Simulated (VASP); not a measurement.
NbTe2:

```
Nb Te
1.0
     7.36821   -1.82100    0.00000
     7.36821    1.82100    0.00000
    -3.27000    0.00000    8.78622
Nb Te
3 6
Direct
  0.36030 0.36030 0.70880
  0.63970 0.63970 0.29120
  0.00000 0.00000 0.00000
  0.70300 0.70300 0.62080
  0.29700 0.29700 0.37920
  0.00390 0.00390 0.30980
  0.99610 0.99610 0.69020
  0.35030 0.35030 0.99040
  0.64970 0.64970 0.00960
```

* Program: VASP 6.6.1
* Task: relaxation of cell and atoms
* Functional: PBE
* Potentials or basis: VASP PAW PBE potentials, release 64 (Nb_sv, Te)
* Cutoff: 520 eV
* k mesh: 8 × 8 × 3
* Occupations: gaussian, width 0.1 eV
* Spin: no spin polarisation

At the start: pressure 1.3 GPa; volume 26.20 Å³/atom.

How do energy, volume and symmetry change on relaxing?

Over 37 steps the energy falls by 6.3 meV/atom and the volume is 27.45 Å³/atom (+4.8 %); space group C2/m (No. 12, to 0.05 Å).

The path:
```
step  energy change (eV)  largest force (eV/Å)  pressure (GPa)  volume (Å³)
   1              0.0000                0.3370            1.29       235.78
   2             -0.0109                0.3232           -1.14       243.03
   3             -0.0208                0.2227           -0.19       240.02
   4             -0.0308                0.1597            0.03       240.57
   5             -0.0320                0.1642            0.13       240.82
   6             -0.0392                0.1427            0.06       241.87
   7             -0.0440                0.1929           -0.11       245.02
   8             -0.0451                0.1360           -0.08       244.09
   9             -0.0493                0.1119           -0.03       244.59
  10             -0.0530                0.0805            0.03       245.51
  11             -0.0531                0.0785            0.05       245.67
  12             -0.0539                0.0651            0.00       245.93
  13             -0.0550                0.0655           -0.12       246.67
  14             -0.0555                0.0283            0.07       246.34
  15             -0.0555                0.0297            0.07       246.35
  16             -0.0557                0.0194            0.05       246.54
  17             -0.0558                0.0221            0.01       246.77
  18             -0.0559                0.0229           -0.03       246.94
  19             -0.0559                0.0254           -0.08       247.17
  20             -0.0560                0.0194           -0.05       247.12
  21             -0.0561                0.0166            0.00       247.04
  22             -0.0561                0.0161            0.01       247.04
  23             -0.0561                0.0141            0.02       247.05
  24             -0.0561                0.0150            0.02       247.06
  25             -0.0562                0.0147            0.02       247.08
  26             -0.0562                0.0130            0.00       247.15
  27             -0.0562                0.0167           -0.03       247.27
  28             -0.0562                0.0142           -0.04       247.24
  29             -0.0563                0.0141           -0.01       247.16
  30             -0.0563                0.0129            0.00       247.12
  31             -0.0563                0.0170            0.01       247.04
  32             -0.0563                0.0135            0.02       247.06
  33             -0.0563                0.0134            0.01       247.09
  34             -0.0563                0.0133            0.01       247.07
  35             -0.0563                0.0133            0.01       247.07
  36             -0.0563                0.0134            0.01       247.06
  37             -0.0563                0.0098            0.00       247.06
```

Final structure:
```
Nb Te
1.0
     7.57468   -1.82781   -0.09300
     7.57468    1.82781   -0.09300
    -3.47249    0.00000    8.96505
Nb Te
3 6
Direct
  0.36274 0.36274 0.71249
  0.63726 0.63726 0.28751
  0.00000 0.00000 0.00000
  0.70649 0.70649 0.61554
  0.29351 0.29351 0.38446
  0.00517 0.00517 0.30439
  0.99483 0.99483 0.69561
  0.35289 0.35289 0.98586
  0.64711 0.64711 0.01414
```

Cost: the PBE cell relaxation behind this (9 atoms in its input) took 2.5 h (wall time) on 2 MPI ranks of Intel Xeon Platinum 8259CL (Skylake/Cascade Lake). The command was `mpirun -np 2 vasp_std > vasp.out`. The host was shared with other jobs.
